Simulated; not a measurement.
# A sublattice moved along a line in AlP

The calculation used an electronic-structure code, DFT LDA, scalar-relativistic, plane waves, PAW. Cutoff 420 eV, Γ-centred 9×9×4 k-points, Gaussian smearing of 0.05 eV. No spin polarisation. Energies are free energies at this smearing, counted from the undisturbed cell; pressure is positive in compression.

The undisturbed cell (as given, not relaxed at this level; it stands at -1.9 GPa; this wurtzite form isn't the usual structure):

```yaml
crystal:
  lattice:
    - [3.86348, 0.00000, 0.00000]
    - [-1.93174, 3.34587, 0.00000]
    - [0.00000, 0.00000, 6.34144]
  atoms:
    - { symbol: Al, position: [0.33333, 0.66667, 0.00007] }
    - { symbol: Al, position: [0.66667, 0.33333, 0.50007] }
    - { symbol: P, position: [0.33333, 0.66667, 0.37493] }
    - { symbol: P, position: [0.66667, 0.33333, 0.87493] }
```

Every Al atom is moved by x along the Cartesian unit vector (0.000, 0.000, 1.000); the cell and all other atoms stay fixed.

```tsv
x (Å)	ΔE (meV/cell)
-0.3000	568.8
-0.2250	356.4
-0.1500	175.3
-0.0750	48.1
0.0000	0.0
0.0750	58.3
0.1500	253.3
0.2250	619.8
0.2625	879.6
0.3000	1198.2
```

Question: Predict the gap on the mesh (eV) at each point.

Answer:
| x (Å) | gap on the mesh (eV) |
| --- | --- |
| -0.3000 | 0.88 |
| -0.2250 | 1.10 |
| -0.1500 | 1.36 |
| -0.0750 | 1.65 |
| 0.0000 | 1.84 |
| 0.0750 | 1.80 |
| 0.1500 | 1.50 |
| 0.2250 | 1.22 |
| 0.2625 | 1.08 |
| 0.3000 | 0.96 |

Timing: 10 of the runs behind this (LDA single point; inputs of 4 atoms) needed 3 to 4.6 s of wall time each (median 3.5 s), on one thread (processor not recorded). The program was a development build.
